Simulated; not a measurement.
# TiSi (Amm2): settings compared

One crystal, TiSi, is run at these levels: r2SCAN, PBEsol; tasks: band structure, single point, equation of state, phonons.

All numbers are computed with an electronic-structure code; they aren't measurements. Logs are shortened: lines on timing, memory, paths and dates and some standing lists are left out, and cuts for length are marked.

### 1 The structure

It takes space group Amm2 (No. 38, orthorhombic). Conventional cell: a = 3.799 Å, b = 3.613 Å, c = 4.279 Å, α = 90.00°, β = 90.00°, γ = 90.00°. Ti (site symmetry mm2) is surrounded by 8 Si at 2.62 to 2.90 Å and 4 Ti at 2.80 Å. Si (site symmetry mm2) is surrounded by 8 Ti at 2.62 to 2.90 Å and 4 Si at 2.80 Å.

The cell comes from a database or a generator and needn't be the stable form of this composition.

### 2 Band structure, r2SCAN

input.yaml

```yaml
crystal:
  lattice:
    - [3.798949, 0.0, 0.0]
    - [0.0, 1.806697, 2.139481]
    - [0.0, -1.806697, 2.139481]
  atoms:
    - { symbol: Ti, position: [0.0, 0.044836, 0.044836] }
    - { symbol: Si, position: [0.5, 0.556664, 0.556664] }
hamiltonian:
  xc: r2scan
  pseudopotentials: { kind: paw }
kpoints:
  mp_grid: { grid: [7, 10, 10] }
  band_path:
    path:
      - [[0.0, 0.0, 0.0], [0.0, 0.428276372, -0.428276372], [0.0, 0.0, -0.5], [-0.5, 0.0, -0.5], [-0.5, 0.428276372, -0.428276372], [-0.5, 0.0, 0.0], [0.0, 0.0, 0.0], [0.0, -0.5, -0.5], [0.0, -0.428276372, -0.571723628], [-0.5, -0.428276372, -0.571723628], [-0.5, -0.5, -0.5], [0.0, -0.5, -0.5]]
      - [[-0.5, 0.0, 0.0], [-0.5, -0.5, -0.5]]
    npoints: 14
scf:
  occupations: { method: fermi_dirac, width: 0.05 }
  n_extra_bands: 6
output:
  forces: true
  stress: true
  eigenvalues: true
  fatbands: false
```

Potentials or basis: built-in PAW.

Command:

```sh
$ dft run input.yaml --threads 2 --pin off --max-ram 5632MiB --backend cpu --events-out ev --progress --plain --runs-dir out
```

What it wrote:

```text
Warning: RAYON_NUM_THREADS=2 ignored (pool sized by the plan → 2); use --threads N
scf.n_extra_bands = 6 over 8 filled bands (N_el = 16.0): the run solves 14 bands
Engine: dft, aarch64-unknown-linux-gnu
Pseudopotentials: kind: paw
Pseudopotential: Ti, paw, valence charge 12, recommended cutoff 500 eV (meta_gga), Ti.paw
Pseudopotential: Si, paw, valence charge 4, recommended cutoff 500 eV (meta_gga), Si.paw
Functional definition: r2SCAN
  parameter k0 = 0.174
  parameter k1 = 0.065
  parameter a1 = 4.9479
  exchange = r2scan_x(k0 = k0, k1 = k1, a1 = a1)
  correlation = r2scan_c
Crystal: 2 atoms, lattice volume = 29.369 Å³
Basis set: ecut = 500 eV, 741 PW (Γ), exchange–correlation on 120×96×96 points (64 copies of the dense FFT grid, shifted against one another)
Bands: 14, of which v1, the nominal top of the filled ones, is band 8 counted from 1 (7 counted from 0)
Symmetry: 4 space group operations
Space group: Amm2 (ITA 38), of the structure as read, at distance tolerance 3.1e-5 Å
k-points: 124 of 700 (time reversal used)
Non-local potential: Ti, projectors of the file, l = 0: 3, l = 1: 2, l = 2: 3, l = 3: 1
Non-local potential: Si, projectors of the file, l = 0: 2, l = 1: 2, l = 2: 2
PAW form: soft (Blöchl's): semilocal exchange-correlation on the pseudo side does not see the compensation charge
PAW frozen core: Ti, regenerated for the run's functional (the file was generated under x = pbe(κ = 0.804, μ = 0.2195149727645171), c = pbe(β = 0.06672455060314922))
PAW frozen core: Si, regenerated for the run's functional (the file was generated under x = pbe(κ = 0.804, μ = 0.2195149727645171), c = pbe(β = 0.06672455060314922))
PAW one-centre angular grid: Ti, 590 points (default); XC on 160 Gauss nodes
PAW one-centre angular grid: Si, 302 points (default); XC on 160 Gauss nodes
Initial density: superposition of atomic densities (neutral atoms: chi_scale 0, normalization atom), corrected by the library's trained network
Initial wavefunctions: pseudopotential atomic-orbital guess
Functional: x = r2scan, c = r2scan; τ floored in thin density (d = 2e-4 eV/Å³)
SCF iter   1: F=—  HF=-3144.473149 eV  |F-HF|=—  |Δ(HF+E_count)|=         —  Δρ=1.38e-2  dr2=5.52e-2  dr2_τ=2.12e-2  ethr=1.77e-3  ⟨swp⟩=5.0  Hψ=9986  notcnv=0  defer=3
preconditioner: auto → none  [metal: Δε(μ)=0.061 eV  Ē_g=8.132 eV  σ=0.050 eV  W_gap=0.29  n_scr=6 (ndim 8)  ℏωp=19.4 eV  f_vac=0.000  D(μ)=0.78/eV (n_scr^D=2)  sad-step TF]
SCF iter   2: F=—  HF=-3144.509719 eV  |F-HF|=—  |Δ(HF+E_count)|=   3.66e-2  Δρ=4.25e-3  dr2=3.31e-3  dr2_τ=7.53e-4  ethr=3.45e-4  ⟨swp⟩=3.0  Hψ=4207  notcnv=0  defer=117
SCF iter   3: F=—  HF=-3144.510448 eV  |F-HF|=—  |Δ(HF+E_count)|=   7.29e-4  Δρ=1.88e-3  dr2=6.66e-4  dr2_τ=4.49e-5  ethr=2.07e-5  ⟨swp⟩=1.9  Hψ=2103  notcnv=0  defer=117
SCF iter   4: F=—  HF=-3144.510831 eV  |F-HF|=—  |Δ(HF+E_count)|=   3.83e-4  Δρ=6.45e-4  dr2=1.94e-4  dr2_τ=9.21e-6  ethr=4.16e-6  ⟨swp⟩=2.2  Hψ=2452  notcnv=0  defer=117
SCF iter   5: F=—  HF=-3144.510802 eV  |F-HF|=—  |Δ(HF+E_count)|=   2.92e-5  Δρ=1.13e-4  dr2=1.26e-6  dr2_τ=1.96e-7  ethr=1.21e-6  ⟨swp⟩=2.2  Hψ=1943  notcnv=0  defer=117
SCF iter   6: F=—  HF=-3144.510806 eV  |F-HF|=—  |Δ(HF+E_count)|=   4.39e-6  Δρ=1.38e-5  dr2=3.14e-8  dr2_τ=1.52e-9  ethr=6.25e-10  ⟨swp⟩=8.1  Hψ=8476  notcnv=0
SCF iter   7: F=-3144.510806 eV  HF=-3144.510806 eV  |F-HF|=7.31e-10  |Δ(HF+E_count)|=   5.76e-9  Δρ=2.90e-6  dr2=1.05e-9  dr2_τ=5.23e-11  ethr=1.96e-10  ⟨swp⟩=2.0  Hψ=5435  notcnv=0
SCF 1 converged in 7 iterations: F = -3144.510806 eV  dr2 = 1.05e-9
NSCF: frozen V_eff on 170 k-points
SCF converged after 7 iterations
Free energy (F): -3144.510806 eV
Harris-Foulkes:  -3144.510806 eV  (|F-HF|=7.31e-10)
Internal energy: -3144.503460 eV  (E = F + TS)
E sigma→0 (E₀):  -3144.507133 eV
Entropy (-TS):   -0.007347 eV (-3.673 meV/atom)
Fermi energy:    13.317900 eV
--- Per-component energies (eV) ---
  E_band       = -143.969523
  E_kinetic    = 316.671068
  E_local      = -956.301877  (includes V_loc(G=0)·N_el)
  E_nonlocal   = 32.194605
  E_hartree    = 410.589518
  E_xc         = -146.302469
  E_vxc        = -185.600695  (∫ρ·V_xc dr)
  E_paw        = -1576.667804  (= ΣΔE_a)
  E_vpaw       = -183.436616  (= ΣTr[D̂ρ^β])
  E_aug_tail   = 0.000097  (compensation charges beyond the density's cutoff)
  E_vtau       = 11.324264  (kinetic-family band-sum trace: ∫τ·v_τ [+ j·A + Jᵃ·Aᵃ] dr)
  E_ewald      = -1224.356707
  E_core_change = -0.329890  (= ΣΔE_core)
  E_smearing   = -0.007347  (= −TS)
  E_closure    = 0.000000  (closes the sum)
  Σ components = -3144.510806   (vs F -3144.510806, Δ=0.00e0)
--- Forces (eV/Å), atoms counted from 1 ---
  atom   1  Ti    -0.00000000     0.00000000     0.04664041
  atom   2  Si     0.00000000    -0.00000000    -0.04661239
  max |Σ_I F_I| component: 2.80e-5 eV/Å
--- Stress (GPa, compression-positive) ---
       -1.278263      -0.000000      -0.000000
       -0.000000      -1.598835       0.000000
       -0.000000       0.000000      -3.034370
  P = ⅓ Tr σ = -1.9705 GPa (-19.705 kbar)
--- Band table (eV; the first three rows and the last of 124) ---
  k-point 0: bands = ["-45.7563", "-21.1163", "-20.6933", "-20.5855", "0.9350", "10.8242", "11.4960", "12.1040", "15.0941", "15.9415", "16.4629", "18.7695", "19.7175", "20.1369"]
  k-point 1: bands = ["-45.7495", "-21.1095", "-20.7248", "-20.6063", "1.1474", "10.9811", "11.3657", "12.0830", "15.2856", "15.9701", "16.2294", "17.6462", "19.5887", "20.1361"]
  k-point 2: bands = ["-45.7319", "-21.0914", "-20.8478", "-20.6184", "1.7736", "11.0555", "11.2088", "11.7994", "15.6403", "15.8190", "16.0864", "16.2270", "19.8930", "20.2000"]
  k-point 123: bands = ["-45.6198", "-21.1541", "-21.0630", "-21.0100", "8.1894", "9.0127", "9.9020", "10.4984", "15.0985", "15.4679", "16.7971", "17.5185", "17.7768", "18.0240"]
```

Wall time 12 s (2 threads of Arm Neoverse V1, shared host); peak memory 0.44 GiB.

Results:

```yaml
Free_energy: -3144.5108 eV
Pressure: -2.0 GPa
Largest_force: 0.047 eV/Å
Band_gap_on_the_k_mesh: none (metal or under the smearing width)
```

Forces in eV/Å, atoms in the order of the input:
```
Ti   0.000  0.000  0.047
Si   0.000  0.000 -0.047
```

Stress tensor (GPa, compression positive):
```
-1.28  0.00  0.00
 0.00 -1.60  0.00
 0.00  0.00 -3.03
```

Levels at the corners of the path, in eV from the Fermi level:
| point | band 5 | band 6 | band 7 | band 8 | band 9 | band 10 | band 11 | band 12 |
| --- | --- | --- | --- | --- | --- | --- | --- | --- |
| Γ | -12.38 | -2.49 | -1.82 | -1.21 | 1.78 | 2.62 | 3.15 | 5.45 |
| X | -6.16 | -3.99 | -3.08 | -0.78 | -0.61 | 0.04 | 3.78 | 3.83 |
| S | -8.04 | -6.71 | -2.95 | -0.92 | 2.01 | 2.53 | 4.37 | 5.02 |
| R | -8.27 | -5.15 | -2.91 | -1.84 | 1.58 | 2.00 | 2.18 | 3.61 |
| A | -5.05 | -4.92 | -3.79 | -2.02 | 1.83 | 2.28 | 2.74 | 4.40 |
| Z | -10.95 | -6.90 | -0.89 | 0.65 | 0.72 | 1.97 | 3.26 | 7.29 |
| Γ | -12.38 | -2.49 | -1.82 | -1.21 | 1.78 | 2.62 | 3.15 | 5.45 |
| Y | -6.07 | -4.15 | -1.55 | -1.27 | -0.78 | -0.22 | 3.26 | 3.32 |
| X1 | -6.16 | -3.99 | -3.08 | -0.78 | -0.61 | 0.04 | 3.78 | 3.83 |
| A1 | -5.05 | -4.92 | -3.79 | -2.02 | 1.83 | 2.28 | 2.74 | 4.40 |
| T | -5.17 | -3.94 | -3.47 | -3.25 | 2.33 | 2.47 | 2.85 | 4.20 |
| Y | -6.07 | -4.15 | -1.55 | -1.27 | -0.78 | -0.22 | 3.26 | 3.32 |
| Z | -10.95 | -6.90 | -0.89 | 0.65 | 0.72 | 1.97 | 3.26 | 7.29 |
| T | -5.17 | -3.94 | -3.47 | -3.25 | 2.33 | 2.47 | 2.85 | 4.20 |

Caveat: the PAW data sets come from PBE, with cores solved anew for the run's functional, which leaves a small shift of forces and pressure.

### 3 Single point, r2SCAN, 13.80 Å³/atom (volume scaled by 0.94)

input.yaml

```yaml
crystal:
  lattice:
    - [3.7213976681, 0.0, 0.0]
    - [0.0, 1.7698152839, 2.0958058675]
    - [0.0, -1.7698152839, 2.0958058675]
  atoms:
    - { symbol: Ti, position: [0.0, 0.044836, 0.044836] }
    - { symbol: Si, position: [0.5, 0.556664, 0.556664] }
hamiltonian:
  xc: r2scan
  pseudopotentials: { kind: paw }
kpoints:
  mp_grid: { grid: [7, 10, 10] }
scf:
  occupations: { method: fermi_dirac, width: 0.05 }
output:
  forces: true
  stress: true
  eigenvalues: true
```

Potentials or basis: built-in PAW.

Command:

```sh
$ dft run input.yaml --threads 2 --pin off --max-ram 5632MiB --backend cpu --events-out ev --progress --plain --runs-dir out
```

Run time: 5.9 s. Hardware: 2 threads of Arm Neoverse V1, shared host; peak memory 0.43 GiB.

Results (log left out):

```
Free energy            : -3144.4828 eV
Pressure               : 7.5 GPa
Largest force          : 0.068 eV/Å
Band gap on the k mesh : none (metal or under the smearing width)
```

Caveat: the PAW data sets come from PBE, with cores solved anew for the run's functional, which leaves a small shift of forces and pressure.

### 4 Single point, r2SCAN, 14.10 Å³/atom (volume scaled by 0.96)

Edit input.yaml of step 3 so:

```diff
@@ -2,5 +2,5 @@
   lattice:
-    - [3.7213976681, 0.0, 0.0]
-    - [0.0, 1.7698152839, 2.0958058675]
-    - [0.0, -1.7698152839, 2.0958058675]
+    - [3.7476055574, 0.0, 0.0]
+    - [0.0, 1.7822791824, 2.11056555]
+    - [0.0, -1.7822791824, 2.11056555]
   atoms:
```

Command:

```sh
$ dft run input.yaml --threads 2 --pin off --max-ram 5632MiB --backend cpu --events-out ev --progress --plain --runs-dir out
```

It took 5.6 s on 2 threads of Arm Neoverse V1, shared host; peak memory 0.44 GiB.

It converged, with:

```
Free energy            : -3144.5039 eV
Pressure               : 4.1 GPa
Largest force          : 0.061 eV/Å
Band gap on the k mesh : none (metal or under the smearing width)
```

Caveat: the PAW data sets come from PBE, with cores solved anew for the run's functional, which leaves a small shift of forces and pressure.

### 5 Single point, r2SCAN, 14.39 Å³/atom (volume scaled by 0.98)

Edit input.yaml of step 4 so:

```diff
@@ -2,5 +2,5 @@
   lattice:
-    - [3.7476055574, 0.0, 0.0]
-    - [0.0, 1.7822791824, 2.11056555]
-    - [0.0, -1.7822791824, 2.11056555]
+    - [3.7734519297, 0.0, 0.0]
+    - [0.0, 1.7945711514, 2.1251216345]
+    - [0.0, -1.7945711514, 2.1251216345]
   atoms:
```

Command:

```sh
$ dft run input.yaml --threads 2 --pin off --max-ram 5632MiB --backend cpu --events-out ev --progress --plain --runs-dir out
```

Wall time 5.8 s (2 threads of Arm Neoverse V1, shared host); peak memory 0.44 GiB.

Results (log left out):

- Free energy: -3144.5129 eV
- Pressure: 0.9 GPa
- Largest force: 0.054 eV/Å
- Band gap on the k mesh: none (metal or under the smearing width)

Caveat: the PAW data sets come from PBE, with cores solved anew for the run's functional, which leaves a small shift of forces and pressure.

### 6 Single point, r2SCAN, 14.68 Å³/atom

Edit input.yaml of step 5 so:

```diff
@@ -2,5 +2,5 @@
   lattice:
-    - [3.7734519297, 0.0, 0.0]
-    - [0.0, 1.7945711514, 2.1251216345]
-    - [0.0, -1.7945711514, 2.1251216345]
+    - [3.798949, 0.0, 0.0]
+    - [0.0, 1.806697, 2.139481]
+    - [0.0, -1.806697, 2.139481]
   atoms:
```

Potentials or basis: built-in PAW.

Command:

```sh
$ dft run input.yaml --threads 2 --pin off --max-ram 5632MiB --backend cpu --events-out ev --progress --plain --runs-dir out
```

Run time: 7 s. Hardware: 2 threads of Arm Neoverse V1, shared host; peak memory 0.44 GiB.

It converged, with:

```
Free energy            : -3144.5108 eV
Pressure               : -2.0 GPa
Largest force          : 0.047 eV/Å
Band gap on the k mesh : none (metal or under the smearing width)
```

Caveat: the PAW data sets come from PBE, with cores solved anew for the run's functional, which leaves a small shift of forces and pressure.

### 7 Single point, r2SCAN, 14.98 Å³/atom (volume scaled by 1.02)

Edit input.yaml of step 6 so:

```diff
@@ -2,5 +2,5 @@
   lattice:
-    - [3.798949, 0.0, 0.0]
-    - [0.0, 1.806697, 2.139481]
-    - [0.0, -1.806697, 2.139481]
+    - [3.8241083359, 0.0, 0.0]
+    - [0.0, 1.8186622295, 2.1536501613]
+    - [0.0, -1.8186622295, 2.1536501613]
   atoms:
@@ -19 +19,5 @@
   eigenvalues: true
+  write_density: true
+  write_potential: true
+  elf: true
+  volumetric_format: npy
```

Command:

```sh
$ dft run input.yaml --threads 2 --pin off --max-ram 5632MiB --backend cpu --events-out ev --progress --plain --runs-dir out
```

It took 9.4 s on 2 threads of Arm Neoverse V1, shared host; peak memory 0.44 GiB.

Results (log left out):

```
Free energy            : -3144.4988 eV
Pressure               : -4.5 GPa
Largest force          : 0.040 eV/Å
Band gap on the k mesh : none (metal or under the smearing width)
```

Caveat: the PAW data sets come from PBE, with cores solved anew for the run's functional, which leaves a small shift of forces and pressure.

### 8 Single point, r2SCAN, 15.27 Å³/atom (volume scaled by 1.04)

input.yaml

```yaml
crystal:
  lattice:
    - [3.848940904, 0.0, 0.0]
    - [0.0, 1.8304720554, 2.1676352944]
    - [0.0, -1.8304720554, 2.1676352944]
  atoms:
    - { symbol: Ti, position: [0.0, 0.044836, 0.044836] }
    - { symbol: Si, position: [0.5, 0.556664, 0.556664] }
hamiltonian:
  xc: r2scan
  pseudopotentials: { kind: paw }
kpoints:
  mp_grid: { grid: [7, 10, 10] }
scf:
  occupations: { method: fermi_dirac, width: 0.05 }
output:
  forces: true
  stress: true
  eigenvalues: true
```

Command:

```sh
$ dft run input.yaml --threads 2 --pin off --max-ram 5632MiB --backend cpu --events-out ev --progress --plain --runs-dir out
```

Wall time 6.8 s (2 threads of Arm Neoverse V1, shared host); peak memory 0.44 GiB.

It converged, with:

```yaml
Free_energy: -3144.4778 eV
Pressure: -6.9 GPa
Largest_force: 0.033 eV/Å
Band_gap_on_the_k_mesh: none (metal or under the smearing width)
```

Caveat: the PAW data sets come from PBE, with cores solved anew for the run's functional, which leaves a small shift of forces and pressure.

### 9 Single point, r2SCAN, 15.57 Å³/atom (volume scaled by 1.06)

Edit input.yaml of step 8 so:

```diff
@@ -2,5 +2,5 @@
   lattice:
-    - [3.848940904, 0.0, 0.0]
-    - [0.0, 1.8304720554, 2.1676352944]
-    - [0.0, -1.8304720554, 2.1676352944]
+    - [3.8734571121, 0.0, 0.0]
+    - [0.0, 1.8421314274, 2.1814422609]
+    - [0.0, -1.8421314274, 2.1814422609]
   atoms:
```

Potentials or basis: built-in PAW.

Command:

```sh
$ dft run input.yaml --threads 2 --pin off --max-ram 5632MiB --backend cpu --events-out ev --progress --plain --runs-dir out
```

It took 6 s on 2 threads of Arm Neoverse V1, shared host; peak memory 0.44 GiB.

Results (log left out):

```yaml
Free_energy: -3144.4487 eV
Pressure: -9.0 GPa
Largest_force: 0.027 eV/Å
Band_gap_on_the_k_mesh: none (metal or under the smearing width)
```

Caveat: the PAW data sets come from PBE, with cores solved anew for the run's functional, which leaves a small shift of forces and pressure.

### 10 Equation of state, r2SCAN

This step only gathers the single runs of the series.

What came out:

* Equilibrium volume: 14.48 Å³/atom
* Bulk modulus at fixed shape and positions: 144 GPa
* Pressure derivative of the bulk modulus: 4.1

Energy against volume, from the lowest point:
| volume (Å³/atom) | energy (meV/atom) |
| --- | --- |
| 13.803 | 15.06 |
| 14.097 | 4.48 |
| 14.391 | 0.00 |
| 14.684 | 1.04 |
| 14.978 | 7.05 |
| 15.272 | 17.55 |
| 15.566 | 32.08 |

Caveat: the cell was scaled at fixed shape and fractional positions, which overstates the stiffness of a crystal with free parameters, most of all of layers and chains; the PAW data sets were made with another functional, which shifts forces and pressure a little.

(Part 1 of 2 ends here.)
